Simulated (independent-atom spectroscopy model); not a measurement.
## Data sheet for ScAsO₄ from an independent-atom model

Density 4.376 g/cm³ (from a DFT-relaxed cell); formula mass 184 g/mol; mass fractions Sc 24.5 %, As 40.7 %, O 34.8 %.

**Photoelectron survey.** Simulated survey. Each area is atoms × Dirac-Hartree-Slater cross section × dipole angular factor (unpolarised light) × TPP-2M mean free path, with flat transmission and tabulated elemental binding energies, so there are no chemical shifts. The TPP-2M gap parameter is set to 0, which shortens the paths if the solid is an insulator. Listed are full shells bound by more than 14 eV, with kinetic energy above 150 eV and area above 1 % of the strongest (a doublet is listed only if both partners pass the cuts on binding and kinetic energy, and then whole if its stronger partner passes 1 %); Auger lines and the 2s levels of N, O and F are left out, and shallow levels are bands in real solids.

Conditions: photon energy 1486.7 eV, 54.7° between source and analyser.

```
binding energy (eV)  assignment  relative intensity
               28.3       Sc 3p                 7.7
               41.7       As 3d                21.3
               51.1       Sc 3s                 4.8
              141.2    As 3p3/2                29.9
              146.2    As 3p1/2                15.5
              204.7       As 3s                14.4
              398.7    Sc 2p3/2                39.1
              403.6    Sc 2p1/2                20.1
              498.0       Sc 2s                26.0
              532.0        O 1s               100.0
```

**Photon attenuation.** Mixture-rule values, computed from tabulated elemental coefficients (Elam et al. 2002): photoabsorption, coherent and incoherent scattering.

| hν (keV) | μ/ρ (cm²/g) | half-value layer (mm) | photo (%) | coherent (%) | incoherent (%) |
| --- | --- | --- | --- | --- | --- |
| 2.05 | 1547 | 0.00102 | 99.8 | 0.2 | 0.0 |
| 2.87 | 644.6 | 0.00246 | 99.6 | 0.4 | 0.0 |
| 5 | 281.2 | 0.00563 | 99.3 | 0.7 | 0.0 |
| 7.67 | 89.25 | 0.0177 | 98.4 | 1.5 | 0.1 |
| 10 | 43.17 | 0.0367 | 97.5 | 2.3 | 0.2 |
| 15 | 48.62 | 0.0326 | 98.5 | 1.3 | 0.2 |
| 17.48 | 32.25 | 0.0491 | 98.1 | 1.5 | 0.4 |
| 100 | 0.3603 | 4.40 | 54.9 | 8.4 | 36.7 |
| 122.1 | 0.2564 | 6.18 | 42.1 | 8.2 | 49.7 |
| 511 | 0.08346 | 19.0 | 2.1 | 1.6 | 96.3 |

**X-ray optical constants.** Computed refractive index n = 1 − δ + iβ (Henke tables, independent atoms, no near-edge structure). The attenuation length counts photoabsorption alone, and no critical angle is given where β exceeds 0.3 δ.

| hν (eV) | δ | β | attenuation length (μm) | critical angle (°) |
| --- | --- | --- | --- | --- |
| 91.84 | 4.062e-02 | 2.443e-02 | 0.0440 | – |
| 157 | 1.713e-02 | 9.079e-03 | 0.0692 | – |
| 392.4 | 2.290e-03 | 9.119e-04 | 0.276 | – |
| 519 | 1.975e-03 | 8.489e-04 | 0.224 | – |
| 1080 | 6.443e-04 | 1.286e-04 | 0.710 | 2.06 |
| 1550 | 3.223e-04 | 9.044e-05 | 0.704 | 1.45 |
| 1740 | 2.698e-04 | 6.066e-05 | 0.935 | 1.33 |
| 5414.7 | 2.879e-05 | 1.855e-06 | 9.82 | 0.435 |
| 6403.8 | 2.067e-05 | 9.992e-07 | 15.4 | 0.368 |
| 17479.3 | 2.794e-06 | 8.062e-08 | 70.0 | 0.135 |

The total electron density is 1.23 per Å³.

**X-ray fluorescence.** Simulated primary fluorescence of a thick homogeneous sample (Sherman equation, xraylib cascade cross sections); no secondary enhancement or detector response. Only a fixed set of main lines is modelled (Kα, Kβ; from Sc Lℓ, Lη, Lα, Lβ1-4,6,15, Lγ1-3; from Gd Mα and Mβ, which are rough), and Siegbahn partners within 80 eV are merged at their weighted mean. Lines under 1 keV or 0.3 % are left out.

Conditions: 17.479 keV photons, incidence 90°, take-off 30° from the surface.

```
energy (keV)  assignment  relative intensity  depth (μm)
       4.089    Sc Kα1,2                 1.4         4.3
      10.532    As Kα1,2               100.0          21
      11.724    As Kβ1,3                17.8          26
      11.864      As Kβ2                0.67          27
```

The depth is the 1/e sampling depth of each line in this geometry.
